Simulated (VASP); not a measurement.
The system is LaSb.

```xyz
2
Lattice="0.0000 3.2450 3.2450 3.2450 0.0000 3.2450 3.2450 3.2450 0.0000" Properties=species:S:1:pos:R:3 pbc="T T T"
La    0.0000    0.0000    0.0000
Sb    3.2450    3.2450    3.2450
```

* Program: VASP 6.6.1
* Task: relaxation of cell and atoms
* Functional: LDA
* Potentials or basis: VASP PAW LDA potentials, release 64 (La, Sb)
* Cutoff: 600 eV
* k mesh: 9 × 9 × 9
* Occupations: fermi-dirac, width 0.1 eV
* Spin: no spin polarisation

At the start: pressure -2.3 GPa; volume 34.17 Å³/atom.

**Question.** Where does the relaxation end?

**Answer.** Over 3 steps the energy falls by 10.0 meV/atom and the volume is 32.81 Å³/atom (-4.0 %); space group Fm-3m (No. 225, to 0.05 Å).

Step by step:
| step | energy change (eV) | largest force (eV/Å) | pressure (GPa) | volume (Å³) |
| --- | --- | --- | --- | --- |
| 1 | 0.0000 | 0.0000 | -2.27 | 68.34 |
| 2 | -0.0084 | 0.0000 | 1.96 | 63.66 |
| 3 | -0.0200 | 0.0000 | -0.01 | 65.62 |

Final structure:
```cif
data_structure
_symmetry_space_group_name_H-M 'P 1'
_symmetry_Int_Tables_number 1
_cell_length_a 4.5275
_cell_length_b 4.5275
_cell_length_c 4.5275
_cell_angle_alpha 60.000
_cell_angle_beta 60.000
_cell_angle_gamma 60.000
_cell_volume 65.62
loop_
_atom_site_label
_atom_site_type_symbol
_atom_site_fract_x
_atom_site_fract_y
_atom_site_fract_z
_atom_site_occupancy
La1 La 0.00000 0.00000 0.00000 1
Sb1 Sb 0.50000 0.50000 0.50000 1
```

Time and hardware: the LDA cell relaxation behind this (2 atoms in its input) needed 98 s of wall time on one MPI rank of Intel Xeon Platinum 8488C (Sapphire Rapids). The command was `mpirun -np 1 vasp_std > vasp.out`. The host was shared, so the time is rough.
